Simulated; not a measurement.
# TaC (Fm-3m): a series of runs

One crystal, TaC, is run at these levels: BLYP+D4, PBE; tasks: relaxation of cell and atoms, single point.

All numbers are computed with an electronic-structure code; they aren't measurements. Logs are shortened: lines on timing, memory, paths and dates and some standing lists are left out, and cuts for length are marked.

### Step 1. The structure

It takes space group Fm-3m (No. 225, cubic). The conventional cell has a = 4.446 Å, b = 4.446 Å, c = 4.446 Å, α = 90.00°, β = 90.00°, γ = 90.00°. Around Ta (site symmetry m-3m) lie 6 C at 2.22 Å. C (site symmetry m-3m) is surrounded by 6 Ta at 2.22 Å.

### Step 2. Relaxation of cell and atoms, BLYP+D4

Input file input.yaml:

```yaml
crystal:
  lattice:
    - [0.0, 2.223, 2.223]
    - [2.223, 0.0, 2.223]
    - [2.223, 2.223, 0.0]
  atoms:
    - { symbol: Ta, position: [0.0, 0.0, 0.0] }
    - { symbol: C, position: [0.5, 0.5, 0.5] }
hamiltonian:
  xc: blyp
  pseudopotentials: { kind: paw }
  dispersion: d4
kpoints:
  mp_grid: { grid: [10, 10, 10] }
scf:
  occupations: { method: fermi_dirac, width: 0.05 }
output:
  forces: true
  stress: true
relax:
  f_tol: 0.01
  max_steps: 40
  cell: { stress_tol: 0.05 }
```

Potentials or basis: built-in PAW.

On the command line:

```console
$ dft run input.yaml --threads 2 --pin off --max-ram 5120MiB --backend cpu --events-out ev --progress --plain --runs-dir out
```

The log of the run:

```text
Warning: RAYON_NUM_THREADS=2 ignored (pool sized by the plan → 2); use --threads N
Engine: dft, aarch64-unknown-linux-gnu
Pseudopotentials: kind: paw
Pseudopotential: Ta, paw, valence charge 13, recommended cutoff 420 eV (normal), Ta.paw
Pseudopotential: C, paw, valence charge 4, recommended cutoff 420 eV (normal), C.paw
Functional definition: BLYP
  parameter beta = 0.0042
  parameter a = 0.04918
  parameter b = 0.132
  parameter c = 0.2533
  parameter d = 0.349
  exchange = b88_x(beta = beta)
  correlation = lyp_c(a = a, b = b, c = c, d = d)
Crystal: 2 atoms, lattice volume = 21.971 Å³
Basis set: ecut = 420 eV, 411 PW (Γ), exchange–correlation on 48×48×48 points (8 copies of the dense FFT grid, shifted against one another)
Bands: 13, of which v1, the nominal top of the filled ones, is band 9 counted from 1 (8 counted from 0)
Symmetry: 48 space group operations
Space group: Fm-3m (ITA 225), of the structure as read, at distance tolerance 2.8e-5 Å
k-points: 47 of 1000
Non-local potential: Ta, projectors of the file, l = 0: 3, l = 1: 2, l = 2: 2, l = 3: 1
Non-local potential: C, projectors of the file, l = 0: 2, l = 1: 2, l = 2: 1
PAW form: soft (Blöchl's): semilocal exchange-correlation on the pseudo side does not see the compensation charge
PAW frozen core: Ta, regenerated for the run's functional, and the local potential with it (the file was generated under x = pbe(κ = 0.804, μ = 0.2195149727645171), c = pbe(β = 0.06672455060314922))
PAW frozen core: C, regenerated for the run's functional, and the local potential with it (the file was generated under x = pbe(κ = 0.804, μ = 0.2195149727645171), c = pbe(β = 0.06672455060314922))
PAW one-centre angular grid: Ta, 590 points (default); XC on 64 Gauss nodes
PAW one-centre angular grid: C, 110 points (default); XC on 64 Gauss nodes
Initial density: superposition of atomic densities (neutral atoms: chi_scale 0, normalization atom), corrected by the library's trained network
Initial wavefunctions: pseudopotential atomic-orbital guess
Functional: x = b88, c = lyp
SCF iter   1: F=—  HF=-10210.052120 eV  |F-HF|=—  |Δ(HF+E_count)|=         —  Δρ=2.23e-2  dr2=1.18e-1  ethr=1.77e-3  ⟨swp⟩=6.0  Hψ=3291  notcnv=0
preconditioner: auto → none  [metal: Δε(μ)=0.084 eV  Ē_g=10.333 eV  σ=0.050 eV  W_gap=0.39  n_scr=8 (ndim 8)  ℏωp=23.8 eV  f_vac=0.000  D(μ)=0.36/eV (n_scr^D=0)  sad-step TF]
SCF iter   2: F=—  HF=-10210.032589 eV  |F-HF|=—  |Δ(HF+E_count)|=   1.95e-2  Δρ=1.35e-2  dr2=4.63e-2  ethr=6.95e-4  ⟨swp⟩=1.3  Hψ=1011  notcnv=0  defer=3
SCF iter   3: F=—  HF=-10210.020716 eV  |F-HF|=—  |Δ(HF+E_count)|=   1.19e-2  Δρ=8.18e-4  dr2=1.08e-4  ethr=2.72e-4  ⟨swp⟩=2.0  Hψ=994  notcnv=0  defer=9
SCF iter   4: F=—  HF=-10210.020747 eV  |F-HF|=—  |Δ(HF+E_count)|=   3.09e-5  Δρ=9.51e-5  dr2=1.16e-6  ethr=6.35e-7  ⟨swp⟩=2.2  Hψ=844  notcnv=0  defer=9
SCF iter   5: F=—  HF=-10210.020748 eV  |F-HF|=—  |Δ(HF+E_count)|=   7.12e-7  Δρ=1.44e-5  dr2=1.39e-8  ethr=6.83e-9  ⟨swp⟩=2.1  Hψ=925  notcnv=0  defer=9
SCF iter   6: F=-10210.020748 eV  HF=-10210.020748 eV  |F-HF|=2.55e-11  |Δ(HF+E_count)|=   4.21e-8  Δρ=1.01e-6  dr2=1.78e-10  ethr=8.20e-11  ⟨swp⟩=2.0  Hψ=2038  notcnv=0
SCF 1 converged in 6 iterations: F = -10210.020748 eV  dr2 = 1.78e-10
relax step   1: F+E_penalty+E_count = -10210.02074790 eV  Δ(F+E_penalty+E_count) = +0.000e0 eV  max|allowed force component| = 2.794e-30 eV/Å  Δτ_max = 0.0000 Å  P = +8.473 GPa  Ω = 21.971 Å³  (6 SCF iters, dr2 threshold 1.00e-7 eV, accepted)
Crystal: 2 atoms, lattice volume = 22.838 Å³
Basis set: ecut = 420 eV, 459 PW (Γ), exchange–correlation on 48×48×48 points (8 copies of the dense FFT grid, shifted against one another)
Initial density: handed on by an earlier stage of this run
Initial wavefunctions: those handed on with the density
iter 1 solved again at ethr=1.18e-4 eV; its pass at ethr=3.10e-3 eV (dr2=2.00e-2 eV) is discarded
[... 53 lines left out ...]
basis re-selected at this cell: Δ(F+E_penalty+E_count) = -1.331e-3 eV, ΔP = +0.073 GPa vs the last step (what re-selecting the basis moved, of the pressure what is left beyond the Pulay correction that the steps carried, after the strain that the cell walked since its last selection, with what the two solves' SCF thresholds leave and, on support functions, any second-order correction that the steps lacked; it is no measure of the basis error at this ecutwfc). This SCF's stress stands 7.29e-2 GPa from its target on what of the cell is left free (relax.cell.stress_tol is 5.00e-2 GPa) and its largest allowed force component is 8.22e-31 eV/Å (relax.f_tol is 1.00e-2 eV/Å): not within both, so this SCF does not close the relaxation
Crystal: 2 atoms, lattice volume = 22.537 Å³
iter 1 solved again at ethr=3.99e-9 eV; its pass at ethr=3.10e-3 eV (dr2=6.78e-7 eV) is discarded
SCF iter   1: F=—  HF=-10210.035400 eV  |F-HF|=—  |Δ(HF+E_count)|=         —  Δρ=4.95e-5  dr2=6.70e-7  ethr=3.99e-9  ⟨swp⟩=2.0  Hψ=3792  notcnv=0
preconditioner: auto → none  [insulator: Δε(μ)=0.216 eV  Ē_g=10.038 eV  σ=0.050 eV  W_gap=0.68  n_scr=8 (ndim 8)  ℏωp=23.5 eV  f_vac=0.000  D(μ)=0.26/eV (n_scr^D=0)  ε∞_Penn≈6.5]
SCF iter   2: F=—  HF=-10210.035397 eV  |F-HF|=—  |Δ(HF+E_count)|=   2.95e-6  Δρ=1.54e-5  dr2=7.17e-8  ethr=3.94e-9  ⟨swp⟩=2.1  Hψ=715  notcnv=0
iter 3 did not close the SCF: its close was put off for the readings that it lacked (scf_convergence_deferred on its scf_iter line)
SCF iter   3: F=-10210.035397 eV  HF=-10210.035397 eV  |F-HF|=7.37e-10  |Δ(HF+E_count)|=   1.82e-8  Δρ=2.69e-6  dr2=1.63e-9  ethr=4.22e-10  ⟨swp⟩=2.0  Hψ=706  notcnv=0
iter 4 did not close the SCF: its close was put off for the readings that it lacked (scf_convergence_deferred on its scf_iter line)
SCF iter   4: F=-10210.035397 eV  HF=-10210.035397 eV  |F-HF|=5.46e-12  |Δ(HF+E_count)|=  1.11e-10  Δρ=4.98e-7  dr2=4.12e-11  ethr=9.61e-12  ⟨swp⟩=2.1  Hψ=792  notcnv=0
iter 5 did not close the SCF: its close was put off for the readings that it lacked (scf_convergence_deferred on its scf_iter line)
SCF iter   5: F=-10210.035397 eV  HF=-10210.035397 eV  |F-HF|=0.00e0  |Δ(HF+E_count)|=  1.09e-11  Δρ=8.53e-8  dr2=1.59e-12  ethr=1.00e-12  ⟨swp⟩=2.0  Hψ=857  notcnv=0
SCF iter   6: F=-10210.035397 eV  HF=-10210.035397 eV  |F-HF|=7.28e-12  |Δ(HF+E_count)|=  5.46e-12  Δρ=2.25e-8  dr2=1.07e-13  ethr=1.00e-12  ⟨swp⟩=1.1  Hψ=1413  notcnv=0
SCF 6 converged in 6 iterations: F = -10210.035397 eV  dr2 = 1.07e-13
relax step   6: F+E_penalty+E_count = -10210.03539715 eV  Δ(F+E_penalty+E_count) = +9.336e-6 eV  max|allowed force component| = 5.752e-31 eV/Å  Δτ_max = 0.0000 Å  P = +0.000 GPa  Ω = 22.537 Å³  energy of the carried Pulay correction = -1.051e-5 eV  (6 SCF iters, dr2 threshold 1.33e-8 eV, accepted)
iter 1 solved again at ethr=5.73e-8 eV; its pass at ethr=3.10e-3 eV (dr2=9.74e-6 eV) is discarded
SCF iter   1: F=—  HF=-10210.035397 eV  |F-HF|=—  |Δ(HF+E_count)|=         —  Δρ=8.11e-7  dr2=1.88e-10  ethr=5.73e-8  ⟨swp⟩=3.3  Hψ=4954  notcnv=0
eigensolver tolerance schedule: the retry pair's looser diagonalisation over-reported the residual by 51796.58 of it (diagonalisation noise at 22.24 of the residual, at the tolerance the schedule requests for it); recorded, not acted on — ethr = c·dr2/N_el stays at c = 1.0e-1
SCF iter   2: F=—  HF=-10210.035397 eV  |F-HF|=—  |Δ(HF+E_count)|=   6.34e-8  Δρ=4.83e-7  dr2=7.03e-11  ethr=1.11e-12  ⟨swp⟩=3.4  Hψ=1363  notcnv=0
SCF iter   3: F=—  HF=-10210.035397 eV  |F-HF|=—  |Δ(HF+E_count)|=  5.46e-12  Δρ=2.88e-7  dr2=2.43e-11  ethr=1.00e-12  ⟨swp⟩=1.0  Hψ=611  notcnv=0
iter 4 did not close the SCF: its close was put off for the readings that it lacked (scf_convergence_deferred on its scf_iter line)
SCF iter   4: F=-10210.035397 eV  HF=-10210.035397 eV  |F-HF|=9.09e-12  |Δ(HF+E_count)|=    0.00e0  Δρ=1.82e-7  dr2=9.48e-12  ethr=1.00e-12  ⟨swp⟩=1.0  Hψ=611  notcnv=0
iter 5 did not close the SCF: its close was put off for the readings that it lacked (scf_convergence_deferred on its scf_iter line)
SCF iter   5: F=-10210.035397 eV  HF=-10210.035397 eV  |F-HF|=5.46e-12  |Δ(HF+E_count)|=  1.82e-12  Δρ=1.37e-7  dr2=5.37e-12  ethr=1.00e-12  ⟨swp⟩=1.0  Hψ=611  notcnv=0
iter 6 did not close the SCF: its close was put off for the readings that it lacked (scf_convergence_deferred on its scf_iter line)
SCF iter   6: F=-10210.035397 eV  HF=-10210.035397 eV  |F-HF|=1.82e-12  |Δ(HF+E_count)|=    0.00e0  Δρ=8.33e-8  dr2=1.95e-12  ethr=1.00e-12  ⟨swp⟩=1.0  Hψ=611  notcnv=0
iter 7 did not close the SCF: its close was put off for the readings that it lacked (scf_convergence_deferred on its scf_iter line)
SCF iter   7: F=-10210.035397 eV  HF=-10210.035397 eV  |F-HF|=1.82e-12  |Δ(HF+E_count)|=  3.64e-12  Δρ=2.62e-8  dr2=1.90e-13  ethr=1.00e-12  ⟨swp⟩=1.0  Hψ=611  notcnv=0
SCF iter   8: F=-10210.035397 eV  HF=-10210.035397 eV  |F-HF|=1.82e-12  |Δ(HF+E_count)|=    0.00e0  Δρ=3.21e-9  dr2=2.61e-15  ethr=1.00e-12  ⟨swp⟩=3.0  Hψ=2031  notcnv=0
SCF 7 converged in 8 iterations: F = -10210.035397 eV  dr2 = 2.61e-15
relax step   7: F+E_penalty+E_count = -10210.03539715 eV  Δ(F+E_penalty+E_count) = +1.819e-12 eV  max|allowed force component| = 7.231e-31 eV/Å  Δτ_max = 0.0000 Å  P = +0.001 GPa  Ω = 22.537 Å³  stress off target by 6.10e-4 GPa  SCF on the basis re-selected at this cell (its energy is not comparable with the rows above)  (8 SCF iters)
basis re-selected at this cell: Δ(F+E_penalty+E_count) = +1.819e-12 eV, ΔP = +0.000 GPa vs the last step (what re-selecting the basis moved, of the pressure what is left beyond the Pulay correction that the steps carried, after the strain that the cell walked since its last selection, with what the two solves' SCF thresholds leave and, on support functions, any second-order correction that the steps lacked; it is no measure of the basis error at this ecutwfc). This SCF's stress stands 6.10e-4 GPa from its target on what of the cell is left free (relax.cell.stress_tol is 5.00e-2 GPa) and its largest allowed force component is 7.23e-31 eV/Å (relax.f_tol is 1.00e-2 eV/Å): within both
SCF converged after 8 iterations
Free energy (F): -10210.035397 eV
Harris-Foulkes:  -10210.035397 eV  (|F-HF|=1.82e-12)
Internal energy: -10210.032951 eV  (E = F + TS)
E sigma→0 (E₀):  -10210.034174 eV
Entropy (-TS):   -0.002446 eV (-1.223 meV/atom)
Fermi energy:    20.037729 eV
--- Per-component energies (eV) ---
  E_band       = -63.246563
  E_kinetic    = 457.879493
  E_local      = -568.629355  (includes V_loc(G=0)·N_el)
  E_nonlocal   = 41.465172
  E_hartree    = 192.856245
  E_xc         = -263.510773
  E_vxc        = -259.933588  (∫ρ·V_xc dr)
  E_paw        = -8525.272461  (= ΣΔE_a)
  E_vpaw       = -119.740988  (= ΣTr[D̂ρ^β])
  E_aug_tail   = 0.000213  (compensation charges beyond the density's cutoff)
  E_ewald      = -1543.956393
  E_disp       = -1.101437  (pairwise vdW)
  E_core_change = 0.236346  (= ΣΔE_core)
  E_smearing   = -0.002446  (= −TS)
  E_closure    = 0.000000  (closes the sum)
  Σ components = -10210.035397   (vs F -10210.035397, Δ=0.00e0)
--- Forces (eV/Å), atoms counted from 1 ---
  atom   1  Ta    -0.00000000     0.00000000     0.00000000
  atom   2  C      0.00000000    -0.00000000    -0.00000000
  max |Σ_I F_I| component: 8.87e-31 eV/Å
--- Stress (GPa, compression-positive) ---
        0.000610      -0.000000      -0.000000
       -0.000000       0.000610      -0.000000
       -0.000000      -0.000000       0.000610
  P = ⅓ Tr σ = 0.0006 GPa (0.006 kbar)
--- Relaxed structure (5 steps of the walk, 5 accepted, 2 SCFs on fresh bases) ---
  F+E_penalty+E_count = -10210.03539715 eV   max|allowed force component| = 7.231e-31 eV/Å   (the final SCF, on the basis selected at the relaxed cell)
  cell:  # Å, volume = 22.5367 Å³
    - [1.4406327380110385e-33, 2.241921422281588, 2.241921422281588]
    - [2.241921422281588, 1.0855571776729782e-33, 2.241921422281588]
    - [2.241921422281588, 2.241921422281588, 3.3517994153891306e-34]
  atoms:
    - { symbol: Ta, position: [-1.3536956986526796e-35, 8.573406091466725e-36, 1.8500507881586675e-35] }
    - { symbol: C, position: [0.5, 0.5, 0.5] }
```

Wall time 4.5 s (2 threads of Arm Neoverse V2, shared host); peak memory 0.29 GiB.

What came out:

```yaml
Free_energy: -10210.0354 eV
Relaxed_volume: 11.27 Å³/atom
Relaxed_cell: a = 3.171 Å, b = 3.171 Å, c = 3.171 Å, α = 60.00°, β = 60.00°, γ = 60.00°
Space_group_after_relaxing_to_0.05_Å: Fm-3m (No. 225)
Energy_gained_by_relaxing: 7.3 meV/atom
Ionic_steps: 7
Pressure_after_relaxing: 0.0 GPa
```

Step by step:
| step | energy change (eV) | largest force (eV/Å) | volume (Å³) |
| --- | --- | --- | --- |
| 1 | 0.0000 | 0.0000 | 21.97 |
| 2 | -0.0086 | 0.0000 | 22.84 |
| 3 | -0.0133 | 0.0000 | 22.54 |
| 4 | -0.0133 | 0.0000 | 22.53 |
| 5 | -0.0147 | 0.0000 | 22.53 |
| 6 | -0.0146 | 0.0000 | 22.54 |
| 7 | -0.0146 | 0.0000 | 22.54 |

Final structure:
```cif
data_structure
_symmetry_space_group_name_H-M 'P 1'
_symmetry_Int_Tables_number 1
_cell_length_a 3.1706
_cell_length_b 3.1706
_cell_length_c 3.1706
_cell_angle_alpha 60.000
_cell_angle_beta 60.000
_cell_angle_gamma 60.000
_cell_volume 22.54
loop_
_atom_site_label
_atom_site_type_symbol
_atom_site_fract_x
_atom_site_fract_y
_atom_site_fract_z
_atom_site_occupancy
Ta1 Ta 0.00000 0.00000 0.00000 1
C1 C 0.50000 0.50000 0.50000 1
```

Caveat: the plane-wave basis is chosen anew once the cell has moved, so the energies of steps on either side of that aren't comparable; the pressure holds a Pulay correction of +0.3 GPa for the finite cutoff; the PAW data sets come from PBE, with cores solved anew for the run's functional, which leaves a small shift of forces and pressure. Zero-point motion and thermal expansion aren't in these numbers.

### Step 3. Single point, PBE

Changes to input.yaml since step 2:

```diff
@@ -9,5 +9,4 @@
 hamiltonian:
-  xc: blyp
+  xc: pbe
   pseudopotentials: { kind: paw }
-  dispersion: d4
 kpoints:
@@ -16,2 +15,4 @@
   occupations: { method: fermi_dirac, width: 0.05 }
+basis:
+  ecutwfc: "800 eV"
 output:
@@ -19,5 +20,2 @@
   stress: true
-relax:
-  f_tol: 0.01
-  max_steps: 40
-  cell: { stress_tol: 0.05 }
+  eigenvalues: true
```

Potentials or basis: built-in PAW.

On the command line:

```console
$ dft run input.yaml --threads 2 --pin off --max-ram 5120MiB --backend cpu --events-out ev --progress --plain --runs-dir out
```

Run time: 0.89 s. Hardware: 2 threads of Arm Neoverse V2, shared host; peak memory 0.32 GiB.

It converged, with:

```
Free energy            : -10184.3925 eV
Pressure               : 6.6 GPa
Band gap on the k mesh : none (metal or under the smearing width)
```

Levels at points of the mesh, in eV from the Fermi level:
| k point | band 7 | band 8 | band 9 | band 10 | band 11 | band 12 |
| --- | --- | --- | --- | --- | --- | --- |
| (0.00, 0.00, 0.00) | -1.29 | -1.29 | -0.45 | -0.45 | -0.45 | 0.72 |
| (0.00, 0.00, -0.50) | -5.48 | -5.48 | 2.81 | 2.81 | 3.79 | 5.41 |
| (0.00, -0.50, -0.50) | -4.53 | -1.73 | -1.73 | 2.70 | 4.20 | 4.20 |

The run has no spin-orbit coupling, so splittings on Ta are missing.
